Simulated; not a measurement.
**FeNi: the easy axis**

Aim: the energy of FeNi as its moments point along 001, 100, 110, with spin-orbit coupling, self-consistently or by the force theorem. The runs shown use PAW and LAPW. Its runs: collinear moments without spin-orbit coupling (PAW and LAPW); spin-orbit coupling in one pass over the collinear state, moments along 001 (LAPW); spin-orbit coupling, moments along 001 (LAPW); spin-orbit coupling, moments along 100 (LAPW).

Computed with an electronic-structure code (DFT LDA, with the methods named in each step, unless a step's input says otherwise).

2 further runs of the same task are left out: 2 set aside as unsound or not needed.

**Experimental background.**

Tetrataenite is a ferromagnetic metal in which iron and nickel layers alternate along the tetragonal c axis (L1₀ order, P4/mmm), so each iron nucleus sits in a non-cubic environment and feels both a magnetic field and an electric field gradient. Conversion X-ray Mössbauer spectroscopy at room temperature, on a slab of the meteorite NWA 6259 with a composition near Fe₅₅Ni₄₅, gives the L1₀ component an average ⁵⁷Fe hyperfine field of 28.89 T in magnitude and a quadrupole splitting of 0.426 mm/s [1]. This splitting is about twice the roughly 0.2 mm/s usually quoted for tetrataenite; a different definition of the splitting could account for the factor, so the convention must be checked before comparison. The fitted isomer shift, 0.178 mm/s [1], has no stated reference material, is unusually large for a metallic Fe–Ni alloy and is a doubtful test of calculated electron densities. Thermal spin disorder lowers the field below its zero-kelvin value, and any excess iron within the ordered phase must occupy nickel sites, unlike in the ideal equiatomic crystal.

Low-field thermomagnetic measurement of the same meteorite puts the loss of ferromagnetism at 830 K on first heating [2]. Chemical order is stable only below roughly 600 K, and the sample disorders during heating [2]; the figure is therefore a kinetic one, not the equilibrium Curie temperature of a perfectly ordered crystal.

Sources

[1] "Accelerating Nature: Induced Atomic Order in Equiatomic FeNi" (2023, doi:10.1002/advs.202302696)
[2] "Discovery and implications of hidden atomic-scale structure in a metallic meteorite" (2021, arXiv:2107.07909)

This is context; the session makes no direct comparison.

### Step 1. The structure to begin with

Symmetry: P4/mmm, No. 123, tetragonal system. Conventional cell: a = 2.533 Å, b = 2.533 Å, c = 3.582 Å, α = 90.00°, β = 90.00°, γ = 90.00°. Fe (site symmetry 4/mmm) is surrounded by 8 Ni at 2.53 Å and 4 Fe at 2.53 Å. Ni (site symmetry 4/mmm) has 8 Fe at 2.53 Å and 4 Ni at 2.53 Å as nearest neighbours.

Structure file:

```
Fe Ni
1.0
     2.53300    0.00000    0.00000
     0.00000    2.53300    0.00000
     0.00000    0.00000    3.58200
Fe Ni
1 1
Cartesian
  0.0000 0.0000 0.0000
  1.2665 1.2665 1.7910
```

Atoms are numbered in the order of the input: Fe1, Ni2.

### Step 2. Collinear moments without spin-orbit coupling, PAW

File input.yaml:

```yaml
crystal:
  lattice:
    - [2.533, 0.0, 0.0]
    - [0.0, 2.533, 0.0]
    - [0.0, 0.0, 3.582]
  atoms:
    - { symbol: Fe, position: [0.0, 0.0, 0.0], spin: 3.0 }
    - { symbol: Ni, position: [0.5, 0.5, 0.5], spin: 1.5 }
magnetization:
  spin_polarized: true
kpoints:
  mp_grid: { grid: [11, 11, 8] }
scf:
  occupations: { method: fermi_dirac, width: 0.025 }
  lower_state_search: "off"
hamiltonian:
  xc: lda
  pseudopotentials: { kind: paw }
output:
  forces: true
  stress: true
  eigenvalues: true
  write_density: true
  write_potential: true
  elf: true
  volumetric_format: npy
```

Started as:

```console
$ dft run input.yaml --threads 3 --pin off --max-ram 6144MiB --backend cpu --events-out ev --progress --plain --runs-dir out
```

What it wrote, shortened:

```text
[...]
Pseudopotentials: kind: paw
Pseudopotential: Fe, paw, valence charge 16, recommended cutoff 420 eV (normal)
Pseudopotential: Ni, paw, valence charge 18, recommended cutoff 420 eV (normal)
Functional definition: SPW92
[...]
Crystal: 2 atoms, lattice volume = 22.982 Å³
Basis set: ecut = 420 eV, 451 PW (Γ)
Bands: 24, of which v1, the nominal top of the filled ones, is band 17 counted from 1 (16 counted from 0)
Symmetry: 16 space group operations
Space group: P4/mmm (ITA 123), of the structure as read, at distance tolerance 2.8e-5 Å
Magnetic group: BNS 123.339 (UNI 999), of the structure as read, at distance tolerance 2.8e-5 Å
k-points: 105 of 968
[...]
Starting moments: Σ|m| = 4.5 μB on 2 of 2 sites
[...]
SCF iter   1: F=—  HF=-10193.141505 eV  |F-HF|=—  |Δ(HF+E_count)|=         —  Δρ=8.84e-2 (↑5.96e-2 ↓8.84e-2)  dr2=1.53e0  dr2_m=7.80e-1  M=3.441 μB ∫|m|=3.535 μB  β_m=0.30  ethr=3.10e-3  ⟨swp⟩=5.0  Hψ=19016  notcnv=0
[...]
spin-set hold released at iteration 6 (site moments contracting): the magnetisation degrees of freedom join the quasi-Newton model from the next iteration; the mixer history was flushed
[...]
SCF iter  18: F=-10193.244628 eV  HF=-10193.244628 eV  |F-HF|=1.24e-9  |Δ(HF+E_count)|=   3.22e-8  Δρ=2.99e-6 (↑2.13e-6 ↓2.99e-6)  dr2=1.81e-9  dr2_m=9.16e-10  M=3.227 μB ∫|m|=3.423 μB  ethr=1.32e-10  ⟨swp⟩=5.5  Hψ=25743  notcnv=0
[...]
SCF converged after 18 iterations
Magnetization: 3.2268 μB (18.6134 up, 15.3866 down)
Absolute magnetization: 3.4236 μB (∫|ρ↑−ρ↓|, with the PAW one-centre terms)
Spin contamination: 0.0606 ħ² per cell (⟨S²⟩ above its minimum at these occupations)
Per-site moments (μB) at R_I (Å): [(2.6043253903018373, 1.0448329015251077), (0.6676397489613941, 1.0448329015251077)]
Free energy (F): -10193.244628 eV
[...]
E sigma→0 (E₀):  -10193.242590 eV
Entropy (-TS):   -0.004076 eV (-2.038 meV/atom)
Fermi energy:    17.369500 eV
[...]
--- Forces (eV/Å), atoms counted from 1 ---
  atom   1  Fe    -0.00000000     0.00000000     0.00000000
  atom   2  Ni     0.00000000    -0.00000000    -0.00000000
[...]
--- Stress (GPa, compression-positive) ---
      -20.090803      -0.000000       0.000000
       -0.000000     -20.090803      -0.000000
        0.000000      -0.000000     -18.303925
  P = ⅓ Tr σ = -19.4952 GPa (-194.952 kbar)
--- Band table (eV; the first three rows and the last of 210) ---
  k-point 0 ↑: bands = ["-85.4873", "-70.2195", "-46.3052", "-46.2315", "-46.2315", "-36.7439", "-36.4705", "-36.4705", "8.5270", "12.4226", "13.0445", "14.8799", "14.8799", "14.9031", "15.9076", "16.0134", "16.7697", "16.9765", "16.9765", "19.6270", "26.4230", "31.4908", "31.4908", "36.4150"]
[...]
```

Wall time 7.3 s (3 threads of Arm Neoverse V1, shared host); peak memory 0.38 GiB.

Result: total moment 3.23 μB; site moments Fe1 2.60, Ni2 0.67 μB; pressure -19.50 GPa; no gap.

Density in a lattice plane of the grid's cell (edges 2.53 and 3.58 Å, at 0.000 of the third edge), which holds Fe.

Values in e/Å³, 12 rows by 8 columns:
```
19.90 10.88  2.39  0.47  0.31  0.47  2.39 10.88
 4.14  2.47  0.73  0.33  0.27  0.33  0.73  2.47
 0.69  0.52  0.34  0.27  0.26  0.27  0.34  0.52
 0.23  0.23  0.24  0.26  0.27  0.26  0.24  0.23
 0.18  0.19  0.23  0.27  0.29  0.27  0.23  0.19
 0.17  0.19  0.23  0.28  0.32  0.28  0.23  0.19
 0.18  0.19  0.23  0.27  0.29  0.27  0.23  0.19
 0.23  0.23  0.24  0.26  0.27  0.26  0.24  0.23
 0.69  0.52  0.34  0.27  0.26  0.27  0.34  0.52
 4.14  2.47  0.73  0.33  0.27  0.33  0.73  2.47
19.90 10.88  2.39  0.47  0.31  0.47  2.39 10.88
35.59 18.70  3.80  0.57  0.33  0.57  3.80 18.70
```
Columns run along the first of these edges and rows up along the second, over one cell in 8 and 12 even steps from the bottom left corner. Atoms in the plane (fractional): Fe at (0.00, 0.00).

ELF in the same plane.

Ten even steps from ' ' (0.14) to '@' (0.89):
```
@@%%##++--..  ......  ..--++##%%
##**++==::    ......    ::==++##
====--::..    ..::..    ..::--==
::....      ..::::::..      ....
          ..::::::::::..        
        ....::::::::::....      
    ......::::::::::::::......  
..........::::::::::::::........
................................
................................
................................
..........::::::::::::::........
    ......::::::::::::::......  
        ....::::::::::....      
          ..::::::::::..        
::....      ..::::::..      ....
====--::..    ..::..    ..::--==
####++==::    ......    ::==++##
@@%%##++--..  ......  ..--++##%%
@@@@%%++--..  ......  ..--++%%@@
```
Columns run along the first of these edges and rows up along the second, over one cell in 16 and 20 even steps from the bottom left corner. Atoms in the plane (fractional): Fe at (0.00, 0.00).

Both are smooth fields of the valence electrons: close to the nuclei they are not physical.

Spin density (up less down) in a lattice plane of the grid's cell (edges 2.53 and 3.58 Å, at 0.000 of the third edge), which holds Fe.

Ten even steps from ' ' (-0.02 e/Å³) to '@' (6.84 e/Å³):
```
##**--..                  ..--**
==--::..                  ..::--
::....                      ....
                                
                                
                                
                                
                                
                                
                                
                                
                                
                                
                                
                                
                                
::....                      ....
==--::..                  ..::--
##**--..                  ..--**
@@##==::                  ::==##
```
Columns run along the first of these edges and rows up along the second, over one cell in 16 and 20 even steps from the bottom left corner. Atoms in the plane (fractional): Fe at (0.00, 0.00).

### Step 3. Collinear moments without spin-orbit coupling, LAPW

File input.yaml:

```yaml
crystal:
  lattice:
    - [2.533, 0.0, 0.0]
    - [0.0, 2.533, 0.0]
    - [0.0, 0.0, 3.582]
  atoms:
    - { symbol: Fe, position: [0.0, 0.0, 0.0], spin: 2.6 }
    - { symbol: Ni, position: [0.5, 0.5, 0.5], spin: 0.7 }
magnetization:
  spin_polarized: true
kpoints:
  mp_grid: { grid: [11, 11, 8] }
scf:
  occupations: { method: fermi_dirac, width: 0.025 }
  convergence: { dr2_threshold: 1.0e-09 }
  lower_state_search: "off"
hamiltonian:
  xc: lda
  pseudopotentials: { kind: all_electron, lapw: { basis_error: 2.5e-05 } }
output:
  eigenvalues: false
checkpoint:
  write: state
  compress: false
  write_every: 100000
```

Started as:

```console
$ dft run input.yaml --threads 3 --pin off --max-ram 6144MiB --backend cpu --events-out ev --progress --plain --runs-dir out
```

What it wrote, shortened:

```text
settings of this run that can trade accuracy for cost: output.eigenvalues: false. Do not mix this run's numbers with those of runs without the same settings; the input reference describes each key
LAPW: plane waves up to 10.595 Å⁻¹, error target 2.5e-5 eV per atom; small_component_spin mean_spin; Fe in spheres of 1.266 Å, 16 of its electrons in bands, Dirac shells []; Ni in spheres of 1.266 Å, 18 of its electrons in bands, Dirac shells []
[...]
Pseudopotentials: kind: all_electron
Pseudopotential: Fe, LAPW, valence charge 16, Koelling and Harmon's equation, gaussian nucleus
Pseudopotential: Ni, LAPW, valence charge 18, Koelling and Harmon's equation, gaussian nucleus
[... 1 set-up line as earlier in the session ...]
[...]
Crystal: 2 atoms, lattice volume = 22.982 Å³
Basis set: ecut = 427.66340710083705 eV, 481 PW (Γ), exchange–correlation at level 2
[...]
SCF iter  19: F=-75890.201890 eV  HF=-75890.201890 eV  |F-HF|=1.46e-11  |Δ(HF+E_count)|=  1.60e-10  Δρ=7.81e-8 (↑2.91e-8 ↓7.81e-8)  dr2=2.94e-12  dr2_m=3.20e-13  M=3.226 μB ∫|m|=3.423 μB  ethr=4.20e-12  ⟨swp⟩=2.0  Hψ=13305  notcnv=0
[...]
SCF converged after 19 iterations
Magnetization: 3.2260 μB (18.6130 up, 15.3870 down)
Absolute magnetization: 3.4234 μB (∫|ρ↑−ρ↓|)
Spin contamination: 0.0606 ħ² per cell (⟨S²⟩ above its minimum at these occupations)
Per-site moments (μB) at R_I (Å): [(2.630305263581503, 1.266428227250224), (0.6420238595403127, 1.2664999811276765)]
Free energy (F): -75890.201890 eV
[...]
E sigma→0 (E₀):  -75890.199851 eV
Entropy (-TS):   -0.004078 eV (-2.039 meV/atom)
Fermi energy:    17.489862 eV
[...]
settings of this run that can trade accuracy for cost: output.eigenvalues: false. Do not mix this run's numbers with those of runs without the same settings; the input reference describes each key
```

It took 56 s on 3 threads of Arm Neoverse V1, shared host; peak memory 1 GiB.

In short: total moment 3.23 μB; site moments Fe1 2.63, Ni2 0.64 μB.

### Step 4. Spin-orbit coupling in one pass over the collinear state, moments along 001, LAPW

File input.yaml:

```yaml
crystal:
  lattice:
    - [2.533, 0.0, 0.0]
    - [0.0, 2.533, 0.0]
    - [0.0, 0.0, 3.582]
  atoms:
    - { symbol: Fe, position: [0.0, 0.0, 0.0], spin: 2.6, spin_axis: [0.0, 0.0, 1.0] }
    - { symbol: Ni, position: [0.5, 0.5, 0.5], spin: 0.7, spin_axis: [0.0, 0.0, 1.0] }
magnetization:
  noncollinear: true
  spin_orbit: true
kpoints:
  mp_grid: { grid: [11, 11, 8] }
scf:
  occupations: { method: fermi_dirac, width: 0.025 }
  lower_state_search: "off"
hamiltonian:
  xc: lda
  pseudopotentials: { kind: all_electron, lapw: { basis_error: 2.5e-05 } }
output:
  eigenvalues: false
  hubbard: { sites: [{ species: Fe, l: d }, { species: Ni, l: d }] }
checkpoint:
  read: start
  post_process_only: true
```

Started as:

```console
$ dft run input.yaml --threads 3 --pin off --max-ram 6144MiB --backend cpu --events-out ev --progress --plain --runs-dir out
```

What it wrote:

```text
Warning: checkpoint.read: spin treatment differs: saved collinear, current noncollinear; the saved charge density seeds this run and the saved magnetisation is carried along the axis that this deck's starting moments share; the saved density holds an absolute magnetisation of 3.4e0 μB; saved orbitals and DFT+U occupations are not carried
Warning: checkpoint.read: magnetization.spin_orbit differs: this deck has the coupling, and the saved state was converged under scalar relativity for Fe, Ni (and on the j-weighted average for any other species). The pass solves this deck's Hamiltonian once at the saved density, which is not self-consistent under the coupling. Its levels lack that density's response to the spin–orbit term and to the change of record. Levels and energies have another zero than the saved run's, so align the two runs' levels before they are compared
settings of this run that can trade accuracy for cost: output.eigenvalues: false. Do not mix this run's numbers with those of runs without the same settings; the input reference describes each key
Fe: projections on atomic orbitals take those of the free atom 1s2 2s2 2p6 3s2 3p6 3d6 4s2, of charge +0.00 (hamiltonian.pseudopotentials.projection_atoms)
Ni: projections on atomic orbitals take those of the free atom 1s2 2s2 2p6 3s2 3p6 3d8 4s2, of charge +0.00 (hamiltonian.pseudopotentials.projection_atoms)
LAPW: plane waves up to 10.595 Å⁻¹, error target 2.5e-5 eV per atom; Dirac's equation on spinors; Fe in spheres of 1.266 Å, 16 of its electrons in bands; Ni in spheres of 1.266 Å, 18 of its electrons in bands
Engine: dft
[... 1 set-up line as earlier in the session ...]
Pseudopotential: Fe, LAPW, valence charge 16, Dirac's equation, gaussian nucleus
Pseudopotential: Ni, LAPW, valence charge 18, Dirac's equation, gaussian nucleus
[... 1 set-up line as earlier in the session ...]
  exchange = slater_x
  correlation = pw_c
Crystal: 2 atoms, lattice volume = 22.982 Å³
Basis set: ecut = 427.66340710083705 eV, 481 PW (Γ), exchange–correlation at level 2
Bands: 42, of which v1, the nominal top of the filled ones, is band 34 counted from 1 (33 counted from 0)
Symmetry: 8 space group operations + 8 with time reversal
Magnetic group: BNS 123.345 (UNI 1005), of the structure as read, at distance tolerance 2.8e-5 Å
k-points: 105 of 968 (time reversal used)
Non-local potential: Fe, projectors of the file, none
Non-local potential: Ni, projectors of the file, none
Initial density: read from a saved state, or passed on in memory by an earlier SCF of this step, an earlier step, the calling program or the single point that the run made first
Starting moments: Σ|m| = 3.3 μB on 2 of 2 sites; this step starts from the density that it was given
Initial wavefunctions: plane waves of lowest kinetic energy (no species holds an atomic orbital)
Functional: x = slater, c = lda
NSCF: frozen V_eff on 105 k-points
the basis was enlarged: its passes take 23.3 MiB over the memory plan, 3 of 3 planned eigensolver slots
SCF 1: post-processed at a frozen density that is not taken as self-consistent under this run
post-processed at a frozen density that is not taken as self-consistent under this run (a non-self-consistent diagonalisation pass)
Frozen density: not held to its close: it was read across a difference from the run that saved it, as the warnings at the start of the run say
Magnetization: |M| = 3.2213 μB,  M = (+0.0000, +0.0000, +3.2213) μB
Absolute magnetization: 3.4188 μB (∫|m|)
  site 0: m = (+0.0000, +0.0000, +2.6265) μB, |m| = 2.6265 μB  (R = 1.27 Å)
  site 1: m = (+0.0000, +0.0000, +0.6413) μB, |m| = 0.6413 μB  (R = 1.27 Å)
Free energy (F): -75892.056147 eV
Harris-Foulkes:  -75892.056239 eV  (|F-HF|=9.16e-5)
Internal energy: -75892.052066 eV  (E = F + TS)
E sigma→0 (E₀):  -75892.054107 eV
Entropy (-TS):   -0.004081 eV (-2.041 meV/atom)
Fermi energy:    17.491350 eV
--- Per-component energies (eV) ---
  E_band       = -520.478294
  E_kinetic    = 76997.076942
  E_xc         = -3123.672790
  E_electrostatic = -149765.456218  (all electrons and nuclei)
  E_smearing   = -0.004081  (= −TS)
  E_closure    = 0.000000  (closes the sum)
  E_atoms      = -75873.680792  (free atoms, spherical and without spin; not in F)
  Σ components = -75892.056147   (vs F -75892.056147, Δ=0.00e0)
--- Occupation matrices: 2 shells (Löwdin-built; ε = 2.00e-2, provisional) ---
  Fe0 d_3D: site group D4h (4/mmm)
  Fe0 d_3D spinor Tr n = 6.8070  λ = 0.325 0.329 0.423 0.438 0.545 0.937 0.943 0.945 0.961 0.962  [2× z2 0.50 (Eg 1.00) E1/2g(0.50) | 2× xz 0.50 (T2g 1.00) E1/2g(0.50) | x2-y2 0.99 (T2g 0.99) E3/2g(1.00) | 5× z2 0.20 (T2g 0.60) E3/2g(0.60)]
  Ni1 d_3D: site group D4h (4/mmm)
  Ni1 d_3D spinor Tr n = 8.8138  λ = 0.730 0.778 0.829 0.838 0.885 0.942 0.943 0.946 0.960 0.962  [x2-y2 0.99 (T2g 0.99) E3/2g(1.00) | z2 0.99 (Eg 0.99) E1/2g(1.00) | 2× xz 0.50 (T2g 1.00) E1/2g(0.50) | xy 0.99 (Eg 0.99) E3/2g(1.00) | 5× xy 0.20 (T2g 0.60) E3/2g(0.60)]
  Tr n, λ and their labels are of the run-group-symmetrised matrices; stabiliser: 16 of 32 elements of G0×{1,Θ} (closed), max defect 4.4e-15 at τ = 4.2e-3
settings of this run that can trade accuracy for cost: output.eigenvalues: false. Do not mix this run's numbers with those of runs without the same settings; the input reference describes each key
```

It took 47 s on 3 threads of Arm Neoverse V1, shared host; peak memory 1.4 GiB.

Read from it: total moment 3.22 μB; moments (x, y, z) Fe1 (0.00, 0.00, 2.63), Ni2 (0.00, 0.00, 0.64) μB.

(Continued in part 2 of 2.)
